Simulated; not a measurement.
**Ta3N5: do the settings matter for the field gradients?**

This input was run with an electronic-structure code:

```yaml
crystal:
  lattice:
    - [1.9431, -5.1059, 0.0]
    - [1.9431, 5.1059, 0.0]
    - [0.0, 0.0, 10.2624]
  atoms:
    - { symbol: Ta, position: [0.8029, 0.1971, 0.75] }
    - { symbol: Ta, position: [0.1971, 0.8029, 0.25] }
    - { symbol: Ta, position: [0.86545, 0.13455, 0.05906] }
    - { symbol: Ta, position: [0.13455, 0.86545, 0.55906] }
    - { symbol: Ta, position: [0.13455, 0.86545, 0.94094] }
    - { symbol: Ta, position: [0.86545, 0.13455, 0.44094] }
    - { symbol: "N", position: [0.23678, 0.76322, 0.75] }
    - { symbol: "N", position: [0.76322, 0.23678, 0.25] }
    - { symbol: "N", position: [0.95299, 0.04701, 0.61949] }
    - { symbol: "N", position: [0.04701, 0.95299, 0.11949] }
    - { symbol: "N", position: [0.04701, 0.95299, 0.38051] }
    - { symbol: "N", position: [0.95299, 0.04701, 0.88051] }
    - { symbol: "N", position: [0.69138, 0.30862, 0.57378] }
    - { symbol: "N", position: [0.30862, 0.69138, 0.07378] }
    - { symbol: "N", position: [0.30862, 0.69138, 0.42622] }
    - { symbol: "N", position: [0.69138, 0.30862, 0.92622] }
kpoints:
  mp_grid: { grid: [8, 8, 3] }
scf:
  occupations: { method: fermi_dirac, width: 0.02 }
hamiltonian:
  xc: pbe
  pseudopotentials: { kind: paw }
  hubbard: { sites: [{ species: Ta, l: d, u_eff: 5.0 }], double_counting: fll }
output:
  forces: true
  stress: true
  populations: true
  efg:
    quadrupole_moments_barn: { Ta: 3.17, "N": 0.02044 }
    contact_densities: true
  write_density: true
  write_potential: true
  elf: true
  volumetric_format: npy
```

```sh
dft run input.yaml --threads 4 --pin off --max-ram 8192MiB --backend cpu --events-out ev --progress --plain --runs-dir out
```

It converged. Of its output the block on the nuclei alone is shown, without the SCF iterations, energies, forces and stress (one atom of each set):

```
--- PAW observables at the nuclei: V_zz in 10²¹ V/m², potentials from the cell's mean, atoms counted from 1 ---
  atom   1  Ta V_zz =   -10.027728   η = 0.0175   by run symmetry: allowed   C_q = -768.6279 MHz
            electrostatic potential = -14490.683078 V   contact ρ = 8154568.281379 e/Å³
  atom   3  Ta V_zz =   +10.849288   η = 0.5871   by run symmetry: allowed   C_q = +831.6008 MHz
            electrostatic potential = -14490.928905 V   contact ρ = 8154573.041804 e/Å³
  atom   7  N  V_zz =    +0.614401   η = 0.4473   by run symmetry: allowed   C_q = +0.3037 MHz
            electrostatic potential = -522.653080 V   contact ρ = 1414.262429 e/Å³
  atom   9  N  V_zz =    -1.511918   η = 0.6473   by run symmetry: allowed   C_q = -0.7472 MHz
            electrostatic potential = -523.151155 V   contact ρ = 1415.019990 e/Å³
  atom  13  N  V_zz =    +0.433278   η = 0.5571   by run symmetry: allowed   C_q = +0.2141 MHz
            electrostatic potential = -522.808632 V   contact ρ = 1414.272406 e/Å³
```

Task: Can these gradients be trusted, and how do they compare with a run on standard settings?

Result: As results of these settings, within the limits told below. Against the standard input the change is `hamiltonian.hubbard`: not typed → {sites: [{species: Ta, l: d, u_eff: 5.0}], double_counting: fll}. A site carries the number of its first atom; V_zz in 10²¹ V/m².

| site | V_zz standard | η standard | V_zz here | η here |
| --- | --- | --- | --- | --- |
| Ta1 | -9.99 | 0.20 | -10.03 | 0.02 |
| Ta3 | 9.61 | 0.54 | 10.85 | 0.59 |
| N7 | 0.80 | 0.10 | 0.61 | 0.45 |
| N9 | -2.41 | 0.87 | -1.51 | 0.65 |
| N13 | 0.68 | 0.12 | 0.43 | 0.56 |

The largest change of V_zz is on Ta3, from 9.61 to 10.85. In per cent, |V_zz| changes by 0 to +13 on Ta, -37 to -23 on N (all sites that start above 0.5). Where |V_zz| stays above 0.1, η moves most on N13, from 0.12 to 0.56. At these positions the changed run has forces up to 0.4 eV/Å, so its atoms aren't at their own equilibrium. Its pressure is 9 GPa, against 5 GPa in the reference run. SCF iterations: 8 and 11.

On the reference run: At this cell the PBE pressure is 5 GPa, so with PBE the cell would grow if it were relaxed. Without spin–orbit coupling the gradients at and beside Ta can be off by some per cent, at some sites by more. With these PAW files V_zz is typically within 2 to 3 % of all-electron values, but misses above 10 % occur on Ta.

Time and hardware: of two timed runs behind this (inputs of 16 atoms), the shorter took 14 s of wall time and the longer 21 s, on 4 threads of Arm Neoverse V2. The hosts were shared, and the program was a development build.
